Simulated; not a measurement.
## LDA, PBE, PBEsol and r²SCAN on YSe

```
Y Se
1.0
     0.00000    2.87838    2.87838
     2.87838    0.00000    2.87838
     2.87838    2.87838    0.00000
Y Se
1 1
Direct
  0.50000 0.50000 0.50000
  0.00000 0.00000 0.00000
```

Atom numbers follow the list: Y1, Se2.

The cell is the one relaxed in the Materials Project (mp-2637), not relaxed further here; entries there can be hypothetical.

Spin polarisation is left out, and whether a magnetic state lies lower isn't shown here.

One fixed cell is solved with several functionals by PAW with the default files, scalar-relativistically. A positive pressure means that the functional wants a larger cell.

The PAW files were made with PBE; their cores are remade for each functional.

Sampling and basis: a Γ-centred 11×11×11 k mesh, Fermi–Dirac smearing of 0.03 eV, cutoff 420 eV, no spin polarisation.

Cutoffs: PBE 420 eV, LDA 420 eV, PBEsol 420 eV, r²SCAN 500 eV.

Q: Order the settings by the pressure that they give at this fixed cell, lowest first.
A. PBEsol
B. PBE
C. r²SCAN
D. LDA

A: D (-4.92 GPa), A (-2.80 GPa), C (0.15 GPa), B (0.57 GPa).

```tsv
setting	P (GPa)	lowest level at Γ above −25 eV, from the valence-band top or, without a gap, the Fermi level (eV)
PBE	0.57	-23.64
LDA	-4.92	-23.51
PBEsol	-2.80	-23.53
r²SCAN	0.15	-24.75
```

Time and hardware: 4 timed runs behind this (inputs of 2 atoms) took 4.2 to 17 s of wall time each, on one thread (processor not recorded). The program was a development build.
